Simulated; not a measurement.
All cells below were computed with PBE (plane-wave PAW, no spin polarisation, atoms fixed as given).

**Question.** Rank them by formation energy per atom at these unrelaxed geometries, against the elements' usual phases, most negative first.
A.
ScAlCO (420 eV, 8×8×8 mesh on the cell that ran, as a rule the primitive one, fermi-dirac 0.1 eV)
Space group R-3m:H (No. 166). a = 3.239 Å, b = 3.239 Å, c = 29.921 Å, α = 90.00°, β = 90.00°, γ = 120.00°
| atom | site | symmetry | x | y | z |
| --- | --- | --- | --- | --- | --- |
| Sc | 3a | -3m | 0.0000 | 0.0000 | 0.0000 |
| Sc | 3b | -3m | 0.6667 | 0.3333 | 0.8333 |
| Al | 6c | 3m | 0.0000 | 0.0000 | 0.7392 |
| O | 6c | 3m | 0.3333 | 0.6667 | 0.8664 |
| C | 6c | 3m | 0.6667 | 0.3333 | 0.9515 |
B.
YTl (420 eV, 9×9×9 mesh on the cell that ran, as a rule the primitive one, fermi-dirac 0.1 eV)
```
Y Tl
1.0
     3.83399    0.00000    0.00000
     0.00000    3.83399    0.00000
     0.00000    0.00000    3.83399
Y Tl
1 1
Direct
  0.50000 0.50000 0.50000
  0.00000 0.00000 0.00000
```
C.
CaSe (420 eV, 8×8×8 mesh on the cell that ran, as a rule the primitive one, fermi-dirac 0.1 eV)
```cif
data_structure
_symmetry_space_group_name_H-M 'Fm-3m'
_symmetry_Int_Tables_number 225
_cell_length_a 5.7398
_cell_length_b 5.7398
_cell_length_c 5.7398
_cell_angle_alpha 90.000
_cell_angle_beta 90.000
_cell_angle_gamma 90.000
_cell_volume 189.10
loop_
_atom_site_label
_atom_site_type_symbol
_atom_site_symmetry_multiplicity
_atom_site_Wyckoff_symbol
_atom_site_fract_x
_atom_site_fract_y
_atom_site_fract_z
_atom_site_occupancy
Ca1 Ca 4 a 0.00000 0.00000 0.00000 1
Se1 Se 4 b 0.50000 0.00000 0.00000 1
```

**Answer.** C (-1.98 eV), A (-1.68 eV), B (-0.38 eV).

Origins: CaSe, a known structure type with other elements, at an estimated volume; ScAlCO, a database entry at a rescaled volume; YTl, a known structure type with other elements, at an estimated volume.

Run times: 3 timed runs behind this (inputs of 2 to 8 atoms) took 9.3 s to 2.6 min of wall time each, on one thread (processor not recorded). The program was a development build.
